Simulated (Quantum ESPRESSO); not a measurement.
# P (Cmce) in Quantum ESPRESSO: notebook

One crystal, P, is run at these levels: PBE, HSE06; tasks: single point.

Program: Quantum ESPRESSO 7.5. These are calculated values, not measurements. Logs are shortened: lines on timing, memory, paths and dates and some standing lists are left out, and cuts for length are marked.

### 1 The structure

Symmetry: Cmce, No. 64, orthorhombic system. Conventional cell: a = 3.295 Å, b = 10.930 Å, c = 4.544 Å, α = 90.00°, β = 90.00°, γ = 90.00°. Around P (site symmetry m) lie 3 P at 2.20 to 2.25 Å.

### 2 Single point, PBE

pw.in reads:

```
&CONTROL
  calculation = 'scf'
  prefix = 'pwscf'
  outdir = './tmp'
  pseudo_dir = './pseudo'
  tprnfor = .true.
  tstress = .true.
  disk_io = 'nowf'
/
&SYSTEM
  ibrav = 0
  nat = 4
  ntyp = 1
  ecutwfc = 44
  nbnd = 16
  occupations = 'smearing'
  smearing = 'fd'
  degauss = 0.00367493
/
&ELECTRONS
  conv_thr = 8d-10
  electron_maxstep = 120
  mixing_beta = 0.5
/
ATOMIC_SPECIES
P     30.9738 P_ONCV_PBE-1.2.upf
CELL_PARAMETERS angstrom
   1.6477431241   -5.4650377251    0.0000000000
   1.6477431241    5.4650377251    0.0000000000
   0.0000000000    0.0000000000    4.5436355900
ATOMIC_POSITIONS crystal
P      0.9041431300    0.0958568700    0.5888151700
P      0.0958568700    0.9041431300    0.4111848300
P      0.5958568700    0.4041431300    0.0888151700
P      0.4041431300    0.5958568700    0.9111848300
K_POINTS automatic
4 4 3 0 0 0
```

Potentials or basis: SG15 PBE 1.2.

Command:

```console
> OMP_NUM_THREADS=1 mpirun -n 2 pw.x -nk 2 -in pw.in > pw.out
```

pw.out:

```text
This program is part of the open-source Quantum ESPRESSO suite
     for quantum simulation of materials; please cite
         "P. Giannozzi et al., J. Phys.:Condens. Matter 21 395502 (2009);
         "P. Giannozzi et al., J. Phys.:Condens. Matter 29 465901 (2017);
         "P. Giannozzi et al., J. Chem. Phys. 152 154105 (2020);
     in publications or presentations arising from this work. More details at

     Message from routine setup:
     using ibrav=0 with symmetry is DISCOURAGED, use correct ibrav instead

     K-points division:     npool     =       2
     Subspace diagonalization in iterative solution of the eigenvalue problem:
     a serial algorithm will be used

     G-vector sticks info
     --------------------
     sticks:   dense  smooth     PW     G-vecs:    dense   smooth      PW
     Sum         899     899    299                21763    21763    4175

     Using Slab Decomposition

     bravais-lattice index     =            0
     lattice parameter (alat)  =      10.7866  a.u.
     unit-cell volume          =     552.2208 (a.u.)^3
     number of atoms/cell      =            4
     number of atomic types    =            1
     number of electrons       =        20.00
     number of Kohn-Sham states=           16
     kinetic-energy cutoff     =      44.0000  Ry
     charge density cutoff     =     176.0000  Ry
     scf convergence threshold =      8.0E-10
     mixing beta               =       0.5000
     number of iterations used =            8  plain     mixing
     Exchange-correlation= PBE
                           (   1   4   3   4   0   0   0)

     celldm(1)=  10.786628  celldm(2)=   0.000000  celldm(3)=   0.000000
     celldm(4)=   0.000000  celldm(5)=   0.000000  celldm(6)=   0.000000

     crystal axes: (cart. coord. in units of alat)
               a(1) = (   0.288671  -0.957428   0.000000 )
               a(2) = (   0.288671   0.957428   0.000000 )
               a(3) = (   0.000000   0.000000   0.796007 )

     reciprocal axes: (cart. coord. in units 2 pi/alat)
               b(1) = (  1.732078 -0.522232  0.000000 )
               b(2) = (  1.732078  0.522232 -0.000000 )
               b(3) = ( -0.000000  0.000000  1.256271 )

     PseudoPot. # 1 for P  read from file:
     P_ONCV_PBE-1.2.upf
     Pseudo is Norm-conserving, Zval =  5.0
     Generated using ONCVPSP code by D. R. Hamann
     Using radial grid of  602 points,  4 beta functions with:
                l(1) =   0
                l(2) =   0
                l(3) =   1
                l(4) =   1

     atomic species   valence    mass     pseudopotential
     P                 5.00    30.97380     P ( 1.00)

      8 Sym. Ops., with inversion, found ( 4 have fractional translation)

   Cartesian axes

     site n.     atom                  positions (alat units)
         1        P      tau(   1) = (   0.2886707  -0.7738763   0.4687007  )
         2        P      tau(   2) = (   0.2886707   0.7738763   0.3273058  )
         3        P      tau(   3) = (   0.2886707  -0.1835522   0.0706975  )
         4        P      tau(   4) = (   0.2886707   0.1835522   0.7253091  )

     number of k points=    14  Fermi-Dirac smearing, width (Ry)=  0.0037
                       cart. coord. in units 2pi/alat
        k(    1) = (   0.0000000   0.0000000   0.0000000), wk =   0.0416667
        k(    2) = (   0.0000000   0.0000000   0.4187570), wk =   0.0833333
        k(    3) = (   0.4330194   0.1305581   0.0000000), wk =   0.1666667
        k(    4) = (   0.4330194   0.1305581   0.4187570), wk =   0.3333333
        k(    5) = (  -0.8660388  -0.2611161   0.0000000), wk =   0.0833333
        k(    6) = (  -0.8660388  -0.2611161   0.4187570), wk =   0.1666667
        k(    7) = (   0.8660388   0.0000000   0.0000000), wk =   0.0833333
        k(    8) = (   0.8660388   0.0000000   0.4187570), wk =   0.1666667
        k(    9) = (  -0.4330194  -0.3916742   0.0000000), wk =   0.1666667
        k(   10) = (  -0.4330194  -0.3916742   0.4187570), wk =   0.3333333
        k(   11) = (   0.0000000  -0.2611161   0.0000000), wk =   0.0833333
        k(   12) = (   0.0000000  -0.2611161   0.4187570), wk =   0.1666667
        k(   13) = (  -1.7320775   0.0000000   0.0000000), wk =   0.0416667
        k(   14) = (  -1.7320775   0.0000000   0.4187570), wk =   0.0833333

     Dense  grid:    21763 G-vectors     FFT dimensions: (  48,  48,  40)

     Initial potential from superposition of free atoms

     starting charge      19.9103, renormalised to      20.0000
     Starting wfcs are random

     Self-consistent Calculation

     iteration #  1     ecut=    44.00 Ry     beta= 0.50
     Davidson diagonalization with overlap
     ethr =  1.00E-02,  avg # of iterations =  9.0

     Threshold (ethr) on eigenvalues was too large:
     Diagonalizing with lowered threshold

     Davidson diagonalization with overlap
     ethr =  2.90E-04,  avg # of iterations =  3.5

     total energy              =     -52.75396126 Ry
     estimated scf accuracy    <       0.06050177 Ry

     iteration #  2     ecut=    44.00 Ry     beta= 0.50
     Davidson diagonalization with overlap
     ethr =  3.03E-04,  avg # of iterations =  1.0
[... 36 lines left out ...]
     total energy              =     -52.75447276 Ry
     estimated scf accuracy    <          7.7E-09 Ry

     iteration #  8     ecut=    44.00 Ry     beta= 0.50
     Davidson diagonalization with overlap
     ethr =  3.84E-11,  avg # of iterations =  2.0

     End of self-consistent calculation

          k = 0.0000 0.0000 0.0000 (  2733 PWs)   bands (ev):

    -8.9976  -6.2542  -2.9635   0.0646   1.8961   1.9578   2.7592   4.0632
     4.2554   5.6429   7.4171   7.8486   8.7214   9.6624  12.2318  13.0814

          k = 0.0000 0.0000 0.4188 (  2730 PWs)   bands (ev):

    -8.4454  -7.0897  -2.6652  -1.0856   1.7423   3.1505   3.4941   3.8032
     3.9315   5.7805   8.0737   8.2204   9.4270   9.9738  10.4998  11.8870
[... 33 lines left out ...]
    -8.1465  -5.7415  -3.5642   0.1239   0.8092   1.0925   2.0794   2.9386
     4.9648   5.8994   7.2638   8.0807   9.7702  10.0052  11.1588  11.7671

          k =-0.4330-0.3917 0.4188 (  2723 PWs)   bands (ev):

    -7.6328  -6.4256  -3.0323  -1.4018   0.2966   1.0732   3.0995   3.8791
     4.8897   5.1973   8.3597   8.8480   9.3338  10.1916  11.2138  11.7160

          k = 0.0000-0.2611 0.0000 (  2712 PWs)   bands (ev):

    -8.9350  -6.4094  -2.9234   0.3147   1.6019   1.7331   2.7094   4.3355
     4.4304   6.2383   7.5543   7.7148   8.8482   9.6063  11.8445  12.3804

          k = 0.0000-0.2611 0.4188 (  2735 PWs)   bands (ev):

    -8.3944  -7.1112  -2.8617  -1.3265   2.2709   3.1151   3.7014   3.9561
     4.2463   5.7896   8.0965   8.1519   9.3786   9.4855  10.6481  11.0196

          k =-1.7321 0.0000 0.0000 (  2708 PWs)   bands (ev):

    -8.8662  -6.5661  -2.8812   0.7487   1.2590   1.3501   2.6638   4.4120
     5.2722   6.8720   6.9683   7.6133   8.9312   9.5544  11.9708  12.2657

          k =-1.7321 0.0000 0.4188 (  2728 PWs)   bands (ev):

    -8.3391  -7.1383  -3.0219  -1.5566   3.0822   3.1867   3.2688   3.9780
     5.0861   5.9026   7.9014   8.1870   8.6779   9.5530   9.9589  10.8019

     the Fermi energy is     6.9196 ev

!    total energy              =     -52.75447276 Ry
     estimated scf accuracy    <          6.6E-10 Ry
     smearing contrib. (-TS)   =      -0.00018624 Ry
     internal energy E=F+TS    =     -52.75428652 Ry

     The total energy is F=E-TS. E is the sum of the following terms:
     one-electron contribution =       2.85608477 Ry
     hartree contribution      =       7.32435403 Ry
     xc contribution           =     -13.45632752 Ry
     ewald contribution        =     -49.47839779 Ry

     convergence has been achieved in   8 iterations

     Forces acting on atoms (cartesian axes, Ry/au):

     atom    1 type  1   force =     0.00000000    0.00556819   -0.01200496
     atom    2 type  1   force =    -0.00000000   -0.00556819    0.01200496
     atom    3 type  1   force =     0.00000000   -0.00556819   -0.01200496
     atom    4 type  1   force =     0.00000000    0.00556819    0.01200496

     Total force =     0.026467     Total SCF correction =     0.000051

     Computing stress (Cartesian axis) and pressure

          total   stress  (Ry/bohr**3)                   (kbar)     P=       21.35
   0.00023430   0.00000000   0.00000000           34.47        0.00        0.00
  -0.00000000   0.00008957   0.00000000           -0.00       13.18        0.00
   0.00000000   0.00000000   0.00011148            0.00        0.00       16.40

=------------------------------------------------------------------------------=
   JOB DONE.
=------------------------------------------------------------------------------=
```

Wall time 14 s (2 MPI ranks of Intel Xeon Platinum 8259CL at 2.50GHz (Skylake/Cascade Lake), shared host); peak memory 0.14 GiB.

Results:

| Property | Result |
| --- | --- |
| Free energy | -717.7612 eV |
| Pressure | 2.1 GPa |
| Largest force | 0.340 eV/Å |
| Band gap on the k mesh | 0.10 eV, direct |

Forces in eV/Å, atoms in the order of the input:
```
P    0.000  0.143 -0.309
P    0.000 -0.143  0.309
P    0.000 -0.143 -0.309
P    0.000  0.143  0.309
```

Stress tensor (GPa, compression positive):
```
3.45 0.00 0.00
0.00 1.32 0.00
0.00 0.00 1.64
```

Levels at points of the mesh, in eV from the valence-band top:
```csv
k point,band 8,band 9,band 10,band 11,band 12,band 13
"(0.00, 0.00, 0.00)",-2.81,-2.62,-1.23,0.55,0.98,1.85
"(0.00, -0.50, 0.00)",-3.41,-2.67,-2.67,0.63,0.63,1.46
"(-0.50, -0.50, 0.00)",-2.46,-1.60,0.00,0.10,0.74,2.06
```

Caveat: the k mesh is coarse (spacing up to 0.50 Å⁻¹), so the values aren't converged; an odd mesh through Γ misses points on the zone boundary, where band edges often lie. A hybrid or GW would open this gap; PBE tends to underestimate it.

(Part 1 of 2 ends here.)
